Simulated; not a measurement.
Theory: DFT PBE+D3(BJ), scalar-relativistic, plane waves, PAW.

Structure of Bi$_{2}$TeSe$_{2}$:

```
Bi Te Se
1.0
     2.11586    1.22159    9.66313
    -2.11586    1.22159    9.66313
     0.00000   -2.44319    9.66313
Bi Te Se
2 1 2
Cartesian
  0.0000 0.0000 11.7712
  0.0000 0.0000 17.2182
  0.0000 0.0000 0.0000
  0.0000 0.0000 6.0347
  0.0000 0.0000 22.9547
```

Settings: cutoff 420 eV, Γ-centred mesh 12×12×12 on the computed 5-atom cell, Gaussian smearing of 0.02 eV; no spin polarisation.

Levels along Γ–T–H2 | H0–L–Γ–S0 | S2–F–Γ, in eV from a zero inside the gap, sorted by energy at each point. Points in fractions of the primitive reciprocal vectors: Γ (0.000 0.000 0.000), T (0.500 0.500 0.500), H2 (0.823 0.177 0.500), H0 (0.500 -0.177 0.177), L (0.500 0.000 0.000), S0 (0.339 -0.339 0.000), S2 (0.661 0.000 0.339), F (0.500 0.000 0.500).
| point | k (1/Å, with 2π) | band 36 | band 37 | band 38 | band 39 | band 40 | band 41 | band 42 |
| --- | --- | --- | --- | --- | --- | --- | --- | --- |
| Γ | 0.000 | -2.04 | -0.97 | -0.97 | -0.27 | 0.27 | 0.90 | 0.90 |
| - | 0.046 | -2.04 | -0.97 | -0.97 | -0.29 | 0.29 | 0.91 | 0.91 |
| - | 0.093 | -2.03 | -0.99 | -0.99 | -0.33 | 0.34 | 0.96 | 0.96 |
| - | 0.139 | -2.02 | -1.01 | -1.01 | -0.39 | 0.40 | 1.03 | 1.03 |
| - | 0.186 | -2.00 | -1.04 | -1.04 | -0.44 | 0.46 | 1.11 | 1.11 |
| - | 0.232 | -1.99 | -1.06 | -1.06 | -0.49 | 0.51 | 1.20 | 1.20 |
| - | 0.279 | -1.98 | -1.08 | -1.08 | -0.52 | 0.55 | 1.27 | 1.27 |
| T | 0.325 | -1.97 | -1.08 | -1.08 | -0.53 | 0.56 | 1.31 | 1.31 |
| - | 0.462 | -1.48 | -1.36 | -0.92 | -0.41 | 0.72 | 0.79 | 1.26 |
| - | 0.599 | -1.74 | -1.40 | -1.07 | -0.86 | 0.93 | 1.19 | 1.67 |
| - | 0.736 | -1.87 | -1.86 | -1.24 | -1.22 | 1.42 | 1.67 | 2.02 |
| - | 0.873 | -1.95 | -1.71 | -1.33 | -1.25 | 1.67 | 1.82 | 2.00 |
| - | 1.010 | -2.20 | -1.60 | -1.25 | -1.00 | 1.41 | 1.59 | 1.94 |
| - | 1.146 | -2.52 | -1.79 | -1.08 | -0.78 | 1.15 | 1.41 | 2.17 |
| H2 | 1.283 | -2.84 | -2.03 | -1.21 | -0.90 | 1.35 | 1.61 | 2.37 |
| H0 | 1.283 | -2.84 | -2.03 | -1.21 | -0.90 | 1.35 | 1.61 | 2.37 |
| - | 1.359 | -2.99 | -2.17 | -1.38 | -1.11 | 1.64 | 1.83 | 2.46 |
| - | 1.434 | -2.87 | -2.30 | -1.56 | -1.37 | 1.96 | 2.02 | 2.53 |
| - | 1.509 | -2.58 | -2.40 | -1.67 | -1.66 | 2.11 | 2.11 | 2.60 |
| - | 1.584 | -2.63 | -2.34 | -1.88 | -1.53 | 1.78 | 2.02 | 2.66 |
| - | 1.659 | -2.64 | -2.38 | -1.75 | -1.18 | 1.25 | 1.78 | 2.68 |
| - | 1.735 | -2.94 | -2.43 | -1.37 | -0.85 | 0.75 | 1.51 | 2.69 |
| L | 1.810 | -3.24 | -2.45 | -1.17 | -0.70 | 0.52 | 1.39 | 2.69 |
| - | 1.933 | -3.12 | -2.23 | -1.17 | -0.72 | 0.57 | 1.42 | 2.42 |
| - | 2.057 | -2.80 | -1.76 | -1.16 | -0.76 | 0.71 | 1.51 | 1.97 |
| - | 2.180 | -2.37 | -1.31 | -1.16 | -0.79 | 0.90 | 1.50 | 1.64 |
| - | 2.304 | -1.88 | -1.23 | -1.16 | -0.70 | 1.11 | 1.19 | 1.72 |
| - | 2.427 | -1.56 | -1.21 | -1.16 | -0.90 | 1.03 | 1.46 | 1.53 |
| - | 2.550 | -1.72 | -1.33 | -1.06 | -0.62 | 0.68 | 1.11 | 1.19 |
| Γ | 2.674 | -2.04 | -0.97 | -0.97 | -0.27 | 0.27 | 0.90 | 0.90 |
| - | 2.818 | -1.74 | -1.32 | -1.15 | -0.59 | 0.65 | 1.20 | 1.29 |
| - | 2.961 | -1.96 | -1.10 | -0.82 | -0.66 | 0.76 | 1.28 | 1.30 |
| - | 3.105 | -2.43 | -1.01 | -0.72 | -0.68 | 0.67 | 1.32 | 1.36 |
| - | 3.249 | -2.92 | -1.37 | -1.20 | -0.69 | 0.91 | 1.64 | 1.73 |
| - | 3.392 | -3.15 | -1.94 | -1.72 | -0.71 | 1.18 | 2.07 | 2.25 |
| - | 3.536 | -2.93 | -2.29 | -1.88 | -0.77 | 1.30 | 2.34 | 2.52 |
| S0 | 3.680 | -3.23 | -1.81 | -1.48 | -0.84 | 1.29 | 1.96 | 2.13 |
| S2 | 3.680 | -3.23 | -1.81 | -1.48 | -0.84 | 1.29 | 1.96 | 2.13 |
| - | 3.748 | -3.36 | -1.51 | -1.21 | -0.85 | 1.24 | 1.57 | 1.92 |
| - | 3.817 | -3.47 | -1.31 | -0.96 | -0.80 | 1.16 | 1.21 | 1.71 |
| - | 3.885 | -3.53 | -1.26 | -0.81 | -0.76 | 1.02 | 1.07 | 1.56 |
| - | 3.953 | -3.18 | -1.30 | -0.90 | -0.82 | 1.01 | 1.12 | 1.47 |
| - | 4.022 | -2.74 | -1.50 | -1.09 | -1.02 | 1.02 | 1.43 | 1.46 |
| - | 4.090 | -2.30 | -1.88 | -1.34 | -1.16 | 1.05 | 1.42 | 1.88 |
| F | 4.159 | -2.13 | -2.00 | -1.62 | -1.17 | 1.06 | 1.42 | 2.16 |
| - | 4.285 | -2.14 | -1.95 | -1.59 | -1.44 | 1.22 | 1.66 | 2.14 |
| - | 4.411 | -2.29 | -1.82 | -1.72 | -1.51 | 1.30 | 2.08 | 2.28 |
| - | 4.538 | -2.27 | -1.63 | -1.57 | -1.40 | 1.30 | 1.94 | 2.15 |
| - | 4.664 | -1.89 | -1.36 | -1.27 | -1.03 | 1.05 | 1.61 | 1.70 |
| - | 4.790 | -1.83 | -1.15 | -0.99 | -0.78 | 0.79 | 1.36 | 1.36 |
| - | 4.917 | -1.72 | -1.29 | -1.03 | -0.57 | 0.62 | 1.04 | 1.22 |
| Γ | 5.043 | -2.04 | -0.97 | -0.97 | -0.27 | 0.27 | 0.90 | 0.90 |

Spin-orbit coupling is left out, which matters for the bands of heavy elements.

Cost: 1 run of about 6.1 core-minutes, on Arm Neoverse V1 (shared hosts).